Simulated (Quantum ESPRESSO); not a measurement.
# Cr in Quantum ESPRESSO: the effect of Hubbard term

Crystal: Cr.

```xyz
2
Lattice="1.1471 -2.4670 0.0000 1.1471 2.4670 0.0000 0.0000 0.0000 4.0643" Properties=species:S:1:pos:R:3 pbc="T T T"
Cr    1.1471   -1.8282    3.0482
Cr    1.1471    1.8282    1.0161
```

This isn't the form of Cr at room conditions, which is bcc.

Alike in all runs:

| Quantity | Value |
| --- | --- |
| Program | Quantum ESPRESSO 7.5 |
| Task | projected density of states |
| Functional | PBEsol |
| Potentials or basis | GBRV 1.5 PBEsol |
| Cutoff | 612 eV |
| Density cutoff | 4898 eV |
| k mesh | 6 × 6 × 3 |
| Occupations | fermi-dirac, width 0.05 eV |
| Spin | collinear spin, antiferromagnetic start |
| Starting moments | [3.0, -3.0] μB |
| Hubbard projectors | ortho-atomic |
| Mixing beta | 0.3 |
| Most SCF iterations | 120 |
| SCF threshold | 4e-10 Ry |
| Dos occupations | tetrahedra_opt |

```tsv
Hubbard term	pressure (GPa)	largest force (eV/Å)
Cr d U = 2 eV	?	?
Cr d U = 3 eV	25.6	0.25
Cr d U = 4 eV	84.8	0.46
Cr d U = 5 eV	97.3	0.43
Cr d U = 6 eV	104.5	0.46
Cr d U = 8 eV	116.1	0.52
```

**Question.** What does the run with Hubbard term Cr d U = 2 eV give?

**Answer.** Pressure 11.5 GPa; largest force 0.11 eV/Å.

Worked out: The pressure follows no smooth curve through the other rows. The largest force follows no smooth curve through the other rows.

Caveats: all runs use coarse meshes; the U is typed as a test and isn't derived for this compound; the pressure on the cell as given is tens of GPa (some runs).

Runs at the PBE level aren't shown here.

Time and hardware: 6 timed runs behind this (inputs of 2 atoms) took 75 s to 2.3 min of wall time each (median 85 s), on 2 MPI ranks of Intel Xeon at 2.5 GHz (Skylake/Cascade Lake). The hosts were shared with other jobs, which can slow a run.
